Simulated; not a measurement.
# Ca$_{2}$CuCl$_{2}$O$_{2}$: settings compared

Input:

```yaml
crystal:
  lattice:
    - [0.0, 3.885799, 0.0]
    - [3.885799, 0.0, 0.0]
    - [1.942899, 1.942899, -7.525845]
  atoms:
    - { symbol: Cu, position: [0.0, 0.0, 0.0] }
    - { symbol: O, position: [0.5, 0.0, 0.0] }
    - { symbol: O, position: [0.0, 0.5, 0.0] }
    - { symbol: Ca, position: [0.3957, 0.3957, 0.2086] }
    - { symbol: Ca, position: [0.6043, 0.6043, 0.7914] }
    - { symbol: Cl, position: [0.1826, 0.1826, 0.6348] }
    - { symbol: Cl, position: [0.8174, 0.8174, 0.3652] }
kpoints:
  mp_grid: { grid: [5, 5, 5], shift: [0, 0, 0] }
magnetization:
  spin_polarized: true
scf:
  occupations: { method: gaussian, width: 0.0219 }
hamiltonian:
  pseudopotentials: { kind: paw }
  xc: pbe
basis:
  ecutwfc: 420
output:
  forces: true
  stress: true
  eigenvalues: true
```

Launch command:

```bash
dft run input.yaml --threads 1 --pin off --max-ram 2560MiB --backend cpu --events-out ev --progress --plain --runs-dir out
```

Origin of the cell: a database entry, scaled a little.

Output of this run (shortened):

```
SCF iter   1: F=—  HF=-13565.786296 eV  Δρ=3.63e-2  dr2=1.36e1  dr2_m=0.00e0  M=0.000 μB ∫|m|=0.000 μB  defer=1
SCF iter   2: F=—  HF=-13563.414729 eV  Δρ=2.06e-2  dr2=4.36e0  dr2_m=0.00e0  M=0.000 μB ∫|m|=0.000 μB  defer=36
SCF iter   3: F=—  HF=-13561.587654 eV  Δρ=3.49e-2  dr2=7.28e-1  dr2_m=9.92e-1  M=1.000 μB ∫|m|=1.000 μB  defer=37
SCF iter   4: F=—  HF=-13562.114677 eV  Δρ=1.19e-2  dr2=5.72e-1  dr2_m=7.09e-2  M=0.600 μB ∫|m|=0.638 μB  defer=49
SCF iter   5: F=—  HF=-13562.010936 eV  Δρ=8.78e-3  dr2=3.15e-1  dr2_m=1.60e-2  M=0.600 μB ∫|m|=0.632 μB  defer=82
[… 9 lines left out …]
SCF iter  15: F=-13562.029163 eV  HF=-13562.029165 eV  Δρ=4.47e-5  dr2=1.67e-6  dr2_m=4.84e-7  M=-0.040 μB ∫|m|=0.044 μB  defer=84
SCF iter  16: F=-13562.029165 eV  HF=-13562.029165 eV  Δρ=8.24e-6  dr2=6.20e-8  dr2_m=1.98e-8  M=-0.040 μB ∫|m|=0.044 μB
SCF iter  17: F=-13562.029165 eV  HF=-13562.029165 eV  Δρ=4.94e-6  dr2=1.37e-8  dr2_m=9.79e-9  M=-0.040 μB ∫|m|=0.045 μB
SCF iter  18: F=-13562.029165 eV  HF=-13562.029165 eV  Δρ=1.21e-6  dr2=1.86e-9  dr2_m=2.47e-10  M=-0.040 μB ∫|m|=0.045 μB
SCF iter  19: F=-13562.029165 eV  HF=-13562.029165 eV  Δρ=9.18e-8  dr2=3.06e-11  dr2_m=1.57e-12  M=-0.040 μB ∫|m|=0.045 μB
SCF 1 converged in 19 iterations: F = -13562.029165 eV  dr2 = 3.06e-11
at 2 of the mixer's solves, the last at iteration 8, it left a direction of its history that read negative out of its fit and stepped the other way along it
SCF converged after 19 iterations
Magnetization: -0.0400 μB (32.4800 up, 32.5200 down)
Absolute magnetization: 0.0440 μB (∫|ρ↑−ρ↓|, with the PAW one-centre terms)
Spin contamination: 0.0000 ħ² per cell (⟨S²⟩ above its minimum at these occupations)
Per-site moments (μB) at R_I (Å): [(-0.024537, 0.801446), (-0.007623, 0.801446), (-0.007623, 0.801446), (0.000203, 1.030377), (0.000203, 1.030377), (0.000101, 1.133731), (0.000101, 1.133731)]
Free energy (F): -13562.029165 eV
Harris-Foulkes:  -13562.029165 eV  (|F-HF|=1.64e-11)
Internal energy: -13562.028387 eV  (E = F + TS)
E sigma→0 (E₀):  -13562.028776 eV
Entropy (-TS):   -0.000777 eV (-0.111 meV/atom)
Fermi energy:    8.297609 eV
--- Per-component energies (eV) ---
  E_band       = -754.094997
  E_kinetic    = 1528.790891
  E_local      = -10216.168052  (includes V_loc(G=0)·N_el)
  E_nonlocal   = 671.439789
  E_hartree    = 4399.927558
  E_xc         = -728.562181
  E_vxc        = -893.982753  (∫ρ·V_xc dr)
  E_paw        = -5013.328951  (= ΣΔE_a)
  E_vpaw       = -644.035227  (= ΣTr[D̂ρ^β])
  E_aug_tail   = 0.005403  (compensation charges beyond the density's cutoff)
  E_ewald      = -4204.132843
  E_smearing   = -0.000777  (= −TS)
[… 4 lines left out …]
  atom   3  O      0.000000     0.000000     0.000000
  atom   4  Ca    -0.000000    -0.000000    -0.017279
  atom   5  Ca     0.000000     0.000000     0.017279
  atom   6  Cl     0.000000     0.000000     0.049121
  atom   7  Cl    -0.000000    -0.000000    -0.049121
  max |Σ_I F_I| component: 6.94e-18 eV/Å
--- Stress (GPa, compression-positive) ---
        0.240501       0.000000       0.000000
        0.000000       0.240501       0.000000
        0.000000       0.000000       1.585785
  P = ⅓ Tr σ = 0.6889 GPa (6.889 kbar)
```

The same input was run again with these changes:

1. `basis.xc_grid` default → 1; `accuracy` default → high
2. `hamiltonian.hubbard` default → { sites: [{ species: Cu, l: d, u_eff: 6.0 }], double_counting: fll }; `scf.n_extra_bands` default → 16
3. `kpoints.mp_grid.grid` [5, 5, 5] → [2, 2, 2]; `scf.occupations.method` gaussian → fermi_dirac; `scf.occupations.width` 0.0219 → 0.01; `hamiltonian.pseudopotentials` { kind: paw } → { kind: paw, source: jth }
4. `magnetization` { spin_polarized: true } → { spin_polarized: true, spin_orbit: true }; `hamiltonian.pseudopotentials` { kind: paw } → { kind: nc }; `scf.max_iter` default → 100; typed moments: none

```json
{"run": "base", "end": "converged", "SCF iterations": "19", "P (GPa)": "0.69", "max force component (eV/Å)": "0.049", "gap on mesh (eV)": "–", "moment (μB)": "0.04", "ΔE(σ→0) (meV/atom)": "0"}
{"run": "1", "end": "converged", "SCF iterations": "20", "P (GPa)": "0.69", "max force component (eV/Å)": "0.049", "gap on mesh (eV)": "–", "moment (μB)": "0.04", "ΔE(σ→0) (meV/atom)": "0.00"}
{"run": "2", "end": "converged", "SCF iterations": "15", "P (GPa)": "1.34", "max force component (eV/Å)": "0.035", "gap on mesh (eV)": "–", "moment (μB)": "0.04", "ΔE(σ→0) (meV/atom)": "–"}
{"run": "3", "end": "converged", "SCF iterations": "15", "P (GPa)": "0.81", "max force component (eV/Å)": "0.146", "gap on mesh (eV)": "none", "moment (μB)": "0.50", "ΔE(σ→0) (meV/atom)": "–"}
{"run": "4", "end": "input refused", "SCF iterations": "0", "P (GPa)": "–", "max force component (eV/Å)": "–", "gap on mesh (eV)": "–", "moment (μB)": "–", "ΔE(σ→0) (meV/atom)": "–"}
```

Energies are compared only where functional, datasets, charge and starting cell are the same.

Not properties of the system: run 3 (too coarse or loose: `kpoints.mp_grid.grid` = [2, 2, 2]).

Caveats of the base run: no moments, though an odd count or open d shells may carry them; spin is on but no moment was typed; the k mesh is coarse if the cell is a metal.

Run 3: one start, so the magnetic state may not be the lowest; the cutoff lies below the datasets' advice.

The base run took 9.8 s on 1 thread of Intel(R) Xeon(R) 6975P-C (Granite Rapids) (shared host), peak memory 0.51 GiB, from the program's own first density.
